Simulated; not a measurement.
# One structure, 5 elements: LiCl, NaCl, KCl, RbCl, CsCl

Plane-wave DFT with scalar-relativistic PAW potentials, cutoff 420 eV, Γ-centred meshes chosen by cell and gap, Gaussian smearing with energies taken to zero width. Every cell was relaxed (cell and atoms) in a run of its own, within the symmetry of its start. Functional: PBE.

All members share space group Pm-3m and the same sites; only the element on one set of sites changes (Li, Na, K, Rb, Cs). Members needn't be the stable form of their composition. Energies over the elements, where given, are against the elements' standard states in the same functional (H₂, N₂, O₂ and halogens uncorrected, Hg as a solid). The first member:

Space group Pm-3m (No. 221). a = 3.284 Å, b = 3.284 Å, c = 3.284 Å, α = 90.00°, β = 90.00°, γ = 90.00°
```json
{"atom": "Li", "site": "1a", "symmetry": "m-3m", "x": "0.0000", "y": "0.0000", "z": "0.0000"}
{"atom": "Cl", "site": "1b", "symmetry": "m-3m", "x": "0.5000", "y": "0.5000", "z": "0.5000"}
```

| compound | V (Å³/atom) | a (Å) | gap on mesh (eV) | energy over elements (eV/atom) |
| --- | --- | --- | --- | --- |
| LiCl | 17.71 | 3.284 | 4.37 | -1.569 |
| NaCl | 21.53 | 3.505 | 3.97 | -1.692 |
| KCl | 28.26 | 3.838 | 4.80 | -1.921 |
| CsCl | 37.12 | 4.203 | 5.02 | -1.963 |

Task: Predict the member with Rb.

Result: V (Å³/atom) 31.96, a (Å) 3.998, gap on mesh (eV) 4.77, energy over elements (eV/atom) -1.924. Interpolating linearly in period between K and Cs would give 32.69 Å³/atom (2.3 % too large) and a gap of 4.91 eV, with -1.942 eV/atom over the elements. Over the whole series the volume grows at each step down the group; the gap has no steady trend; binding against the elements strengthens.

Spin-orbit coupling is left out, which matters for the bands of heavy elements.

Time and hardware: 11 timed runs behind this took 0.84 to 5.9 s of wall time each (median 3.3 s), on 1 to 2 threads of various AMD EPYC, Arm Neoverse and Intel Xeon processors (where recorded). Some hosts were shared, and the program was a development build.
